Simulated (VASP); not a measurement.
Input of a VASP 6.6.1 run:

File INCAR:

```
SYSTEM = CsBr
ALGO = Fast
EDIFF = 1E-6
ENCUT = 520
GGA = PE
ISIF = 2
ISMEAR = 0
LASPH = .TRUE.
LCHARG = .FALSE.
LREAL = .FALSE.
LWAVE = .FALSE.
NBANDS = 15
NELM = 100
PREC = Accurate
SIGMA = 0.05
```

The input KPOINTS:

```
k-points
0
G
  6 6 6
  0 0 0
```

File POSCAR:

```
CsBr
1.0
    4.2860000000      0.0000000000      0.0000000000
    0.0000000000      4.2860000000      0.0000000000
    0.0000000000      0.0000000000      4.2860000000
Cs Br
1 1
Direct
    0.0291647224      0.0000000000      0.0000000000
    0.5000000000      0.5000000000      0.5000000000
```

Potentials or basis: VASP PAW PBE potentials, release 64 (Cs_sv, Br).

The run is started by

```bash
$ cat potpaw_PBE.64/Cs_sv/POTCAR potpaw_PBE.64/Br/POTCAR > POTCAR
$ mpirun -np 1 vasp_std > vasp.out
```

What does it give for the largest force?

0.113 eV/Å.

What does it give for the pressure?

1.2 GPa.

What does it give for the band gap on the k mesh?

4.52 eV, direct.

Forces on the atoms (eV/Å):
```
Cs  -0.113  0.000  0.000
Br   0.113  0.000  0.000
```

Caveat: spin-orbit coupling is left out, which moves the levels of the heavy elements.

The PBE single point behind this (2 atoms in its input) took 27 s on one MPI rank of Intel Xeon Platinum 8259CL (Skylake/Cascade Lake). The host was shared, so the time is rough.
